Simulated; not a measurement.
Crystal: BeNi.

```
CELL_PARAMETERS angstrom
2.58700 0.00000 0.00000
0.00000 2.58700 0.00000
0.00000 0.00000 2.58700
ATOMIC_POSITIONS crystal
Ni 0.50000 0.50000 0.50000
Be 0.00000 0.00000 0.00000
```

The cell comes from a database or a generator and needn't be the stable form of this composition.

Program: an electronic-structure code. Alike in all runs: task single point; level PBEsol; potentials or basis built-in PAW; spin collinear, ferromagnetic start; cell as given; cutoff (eV) 420; smearing fermi-dirac 0.05 eV.

Task: Order these runs on this cell by their pressure, lowest first.
A. k mesh 10 × 10 × 10
B. fixed moment (μB) 0.8; k mesh 9 × 9 × 9
C. fixed moment (μB) 2.0; k mesh 9 × 9 × 9
D. fixed moment (μB) 1.5; k mesh 9 × 9 × 9
E. fixed moment (μB) 0.5; k mesh 9 × 9 × 9

Result: A (-0.6 GPa), E (1.1 GPa), B (3.8 GPa), D (12.8 GPa), C (21.8 GPa).

Caveats: the PAW data sets come from PBE, with cores solved anew for the run's functional, which leaves a small shift of forces and pressure; the total moment is fixed, so each spin has its own Fermi level (some runs); the thresholds are loose for stress (some runs); the starting moments weren't kept (some runs).

Cost: 5 timed runs behind this (PBEsol single point; inputs of 2 atoms) took 0.83 to 1.9 s of wall time each (median 0.95 s), on 2 threads of Arm Neoverse V2. Launch command: `dft run input.yaml --threads 2 --pin off --max-ram 5632MiB --backend cpu --events-out ev --progress --plain --runs-dir out`. The hosts were shared, and the program was a development build.
